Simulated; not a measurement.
## SiO₂ — 17O NMR of the central transition

Cell: a computed structure from the Materials Project (it need not be an observed phase), taken as it stands.

```cif
data_SiO2
_symmetry_space_group_name_H-M 'P2_1'
_symmetry_Int_Tables_number 4
_cell_length_a 4.9308
_cell_length_b 8.1797
_cell_length_c 5.0051
_cell_angle_alpha 90.000
_cell_angle_beta 118.368
_cell_angle_gamma 90.000
loop_
_atom_site_label
_atom_site_type_symbol
_atom_site_symmetry_multiplicity
_atom_site_Wyckoff_symbol
_atom_site_fract_x
_atom_site_fract_y
_atom_site_fract_z
Si1 Si 2 a 0.5815 0.9378 0.3495
Si2 Si 2 a 0.7458 0.5637 0.3062
O5 O 2 a 0.4512 0.9463 0.5902
O6 O 2 a 0.6508 0.7507 0.3094
O7 O 2 a 0.1091 0.5454 0.5341
O8 O 2 a 0.6775 0.5113 0.9694
```

One atom of each set is listed.

Computed with an electronic-structure code: DFT, PBE, plane waves and PAW (field gradients read without the response of the frozen cores, which leaves them typically 4 to 6 % off), scalar-relativistic, 420 eV cutoff, Γ-centred 5×3×5 k-points, Fermi–Dirac smearing 0.02 eV.

17O has I = 5/2 and Q = -25.58 mb (Pyykkö 2018); at 35.2 T its Larmor frequency is ν₀ = 203.3 MHz. Only the quadrupole interaction is simulated: positions count from each site's isotropic chemical shift, and J coupling is left out, as are shift anisotropy and dipolar coupling, which fast spinning averages.

Q: Give C_Q, η, the quadrupolar product P_Q = |C_Q|(1 + η²/3)^½, the second-order isotropic shift and the breadth of the pattern (fast magic-angle spinning) for each O site.

A: 

```tsv
site	first shell	C_Q (MHz)	η	P_Q (MHz)	δ_QIS (ppm)	breadth (kHz)
O5	2 Si at 1.61–1.62 Å, angle 141°	-5.78	0.23	5.83	-4.93	2.27
O6	2 Si at 1.60 Å, angle 174°	-6.49	0.03	6.49	-6.12	2.69
O7	2 Si at 1.61 Å, angle 148°	-6.01	0.15	6.03	-5.28	2.40
O8	2 Si at 1.61 Å, angle 144°	-5.87	0.20	5.91	-5.07	2.33
```

δ_QIS = −(ν_Q²/30ν₀²)[I(I+1) − 3/4](1 + η²/3) × 10⁶ ppm with ν_Q = 3|C_Q|/[2I(2I−1)]; it falls as 1/B₀² in ppm, and the breadth as 1/B₀ in kHz.

At O5, O7 and O8 V_zz runs parallel to the line that joins its two neighbours (within 1°) in each case. At O6 V_zz points along the line of its two bonds (within 1°).

At this cell the principal stresses reach 5 GPa in size with PBE, which can matter for small gradients. The largest force is 0.3 eV/Å, so the atoms aren't at the calculated equilibrium and relaxing them would move these values.

Cost: the run behind this (12 atoms in its input) took 13 s of wall time on one thread of AMD EPYC 9R14 (Zen 4), with a peak memory of 0.5 GiB. Command: `dft run input.yaml --threads 1 --pin off --max-ram 3072MiB --backend cpu --events-out ev --progress --plain --runs-dir out`. The host was shared with other jobs. The program was a development build.
